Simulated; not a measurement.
GaFe3:

```
Ga Fe
1.0
     3.70100    0.00000    0.00000
     0.00000    3.70100    0.00000
     0.00000    0.00000    3.70100
Ga Fe
1 3
Direct
  0.00000 0.00000 0.00000
  0.50000 0.50000 0.00000
  0.50000 0.00000 0.50000
  0.00000 0.50000 0.50000
```

| Quantity | Value |
| --- | --- |
| Program | unnamed code |
| Task | single point |
| Functional | PBE |
| Potentials or basis | built-in PAW |
| Cutoff | 420 eV (not typed: the program's choice for these potentials) |
| k mesh | 7 × 7 × 7 |
| Occupations | fermi-dirac, width 0.05 eV |
| Spin | collinear spin, ferromagnetic start |
| Starting moments | [0.0, 3.0, 3.0, 3.0] μB |

On this cell: pressure -5.9 GPa; largest force zero by symmetry; net moment 7.03 μB per cell; site moments Ga -0.12; Fe +2.43 μB; band gap on the k mesh none (metal or under the smearing width).

The same run follows on a disturbed copy (atoms moved at random, drawn with an rms of 0.05 Å):

```
CELL_PARAMETERS angstrom
3.70100 0.00000 0.00000
0.00000 3.70100 0.00000
0.00000 0.00000 3.70100
ATOMIC_POSITIONS crystal
Ga 0.99256 0.99442 0.00079
Fe 0.48793 0.50204 0.99278
Fe 0.49570 0.01461 0.51831
Fe 0.99716 0.51168 0.50230
```

Question: What does the disturbed cell give?

Answer: The energy (extrapolated to zero smearing) moves by +11.4 meV/atom; pressure -5.5 GPa; largest force 0.693 eV/Å; net moment 7.03 μB per cell; site moments Ga -0.11; Fe +2.41, +2.42 μB; band gap on the k mesh none (metal or under the smearing width).

Forces on the atoms (eV/Å):
```
Ga  -0.028  0.348  0.299
Fe   0.219  0.094  0.452
Fe  -0.059 -0.180 -0.667
Fe  -0.132 -0.262 -0.085
```

Stress tensor (GPa, compression positive):
```
-5.66 -0.06  0.11
-0.06 -5.46  0.19
 0.11  0.19 -5.35
```

Cost: of two timed runs behind this (PBE single point; inputs of 4 atoms), the shorter needed 3.7 s of wall time and the longer 65 s, on 2 threads of Arm Neoverse V2. Launch command: `dft run input.yaml --threads 2 --pin off --max-ram 5120MiB --backend cpu --events-out ev --progress --plain --runs-dir out`. The hosts were shared, and the program was a development build.
